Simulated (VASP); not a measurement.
Set up this calculation in VASP 6.6.1, as the native input.

```yaml
Task: single point
Functional: LDA
Potentials_or_basis: VASP PAW LDA potentials, release 64 (Mn_pv, O)
Cutoff: 520 eV
k_mesh: 7 × 7 × 7
Occupations: gaussian, width 0.05 eV
Spin: collinear spin, zero start
Starting_moments: "[0.0, 0.0] μB"
Hubbard_terms: Mn d U = 5 eV
Further_INCAR_settings: ALGO = Normal; EDIFF = 1e-06
```

The structure of MnO lies in POSCAR:

```
MnO
1.0
    0.0000000000      2.2220003300      2.2220003300
    2.2220003300      0.0000000000      2.2220003300
    2.2220003300      2.2220003300      0.0000000000
Mn O
1 1
Direct
    0.0000000000      0.0000000000      0.0000000000
    0.5000000000      0.5000000000      0.5000000000
```

One way to write it, as run:

INCAR

```
  PREC = Accurate
  ENCUT = 520
  EDIFF = 1E-6
  ISMEAR = 0
  SIGMA = 0.05
  LREAL = F
  LASPH = T
  NELM = 150
  ALGO = Normal
  ISIF = 2
  LWAVE = F
  LCHARG = T
  ISPIN = 2
  MAGMOM = 0 0
  LORBIT = 11
  LMAXMIX = 4
  LDAU = T
  LDAUTYPE = 2
  LDAUL = 2 -1
  LDAUU = 5 0
  LDAUJ = 0 0
  LDAUPRINT = 1
  LELF = T
  LVHAR = T
```

KPOINTS

```
Automatic mesh
0
Gamma
  7 7 7
```

Potentials or basis: VASP PAW LDA potentials, release 64 (Mn_pv, O).

Command:

```console
$ cat potpaw_LDA.64/Mn_pv/POTCAR potpaw_LDA.64/O/POTCAR > POTCAR
$ mpirun -np 1 vasp_std > vasp.out
```

It gave:

| Quantity | Value |
| --- | --- |
| Pressure | -38.9 GPa |
| Band gap on the k mesh | none (metal or under the smearing width) |
| Net moment | 1.00 μB per cell |
| Site moments | Mn +1.01; O +0.00 μB |
| Valence electrons inside the program's atomic spheres | Mn 11.38; O 4.92 |

Caveat: the pressure on the cell as given is tens of GPa; a cell with one magnetic atom can't hold antiferromagnetic order, which such compounds often take.

Wall time 8.1 s on 1 thread of Intel(R) Xeon(R) Platinum 8559C (Emerald Rapids), on a shared host, peak memory 0.13 GiB.
